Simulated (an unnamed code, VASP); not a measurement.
## Ta2C in VASP and in the unnamed code

```
Ta C
1.0
     3.10590    0.00000    0.00000
    -1.55295    2.68979    0.00000
     0.00000    0.00000    4.94640
Ta C
2 1
Direct
  0.66667 0.33333 0.74799
  0.33333 0.66667 0.25201
  0.00000 0.00000 0.00000
```

Alike in both runs: task single point; functional PBE; k mesh 10 × 10 × 6; occupations fermi-dirac, width 0.05 eV; no spin polarisation.

```csv
,VASP,unnamed code
version,VASP 6.6.1,unnamed code
potentials or method,"VASP PAW PBE potentials, release 64 (Ta_pv, C)",unnamed-code PAW
plane-wave cutoff (eV),520,420
valence electrons in the cell,26,30
```

|  | VASP | unnamed code | unnamed code less VASP |
| --- | --- | --- | --- |
| gap on the k mesh at the Fermi level (eV) | none | none | - |
| pressure (GPa) | 4.4 | 4.0 | -0.41 |
| largest component of the traceless stress (GPa) | 0.56 | 0.54 | -0.015 |
| rms of the force components (eV/Å) | 0.111 | 0.093 | -0.0175 |

Atom by atom the forces differ by 0.017 eV/Å (rms over components). A gap of «none» marks a metal or a gap that the smearing closes. With one functional, cell and mesh, what is left measures potentials, basis and numerics. The two sets of potentials don't hold the same shells in valence.

Spin-orbit coupling is left out, which matters for the levels of Ta.

Time and hardware:

- unnamed code: 3.2 s of wall time on 1 thread of an Intel Xeon at 2.3 GHz, started by `dft run input.yaml --threads 1 --pin off --max-ram 3584MiB --backend cpu --events-out ev --progress --plain --runs-dir out`.

Each time is that of a single run on a shared host, so it is rough. A time includes anything else that the run computed. The unnamed code was a development build. These times show the scale of the cost.
